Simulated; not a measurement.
Structures of SrGaSnH: which is lowest?

Plane-wave DFT with scalar-relativistic PAW potentials, cutoff 420 eV, Γ-centred meshes chosen by cell and gap, Gaussian smearing with energies taken to zero width. Every cell was relaxed (cell and atoms) in a run of its own, within the symmetry of its start. Functional: PBE.

Relaxed structures (starts from databases or built by putting these elements on another compound's sites):
A. P4/nmm, 8 atoms in the computed cell, a = 4.487 Å, c = 8.828 Å; sites (symmetry × multiplicity) Sr 4mm × 2, Ga -4m2 × 2, Sn 4mm × 2, H -4m2 × 2; start: built
B. P3m1, 4 atoms in the computed cell, a = 4.486 Å, c = 5.183 Å; sites (symmetry × multiplicity) Sr 3m. × 1, Ga 3m. × 1, Sn 3m. × 1, H 3m. × 1; start: database

**Question.** Rank them by energy. Could pressure change the order?

**Answer.**
| structure | group | E − E(lowest) (meV/atom) | V (Å³/atom) | gap on mesh (eV) |
| --- | --- | --- | --- | --- |
| B | P3m1 | 0.0 | 22.58 | 0.39 |
| A | P4/nmm | 48 | 22.22 | 0.00 |

B is lowest, 48 meV/atom under A. The two lowest differ in volume by under 3 %, too little for a first-order estimate of what pressure does to that pair (other pairs aren't weighed here); with rigid cells even 3 % in favour of the higher one would need about 11 GPa. Other structures may lie lower than all of these, and vibrations aren't counted.

Of two timed runs behind this (PBE cell relaxation; inputs of 4 to 8 atoms), the shorter took 2.6 min of wall time and the longer 3.6 min, on one thread of Arm Neoverse V1. Launch command: `dft run input.yaml --threads 1 --pin off --max-ram 2560MiB --backend cpu --events-out ev --progress --plain --runs-dir out`. The hosts were shared, and the program was a development build.
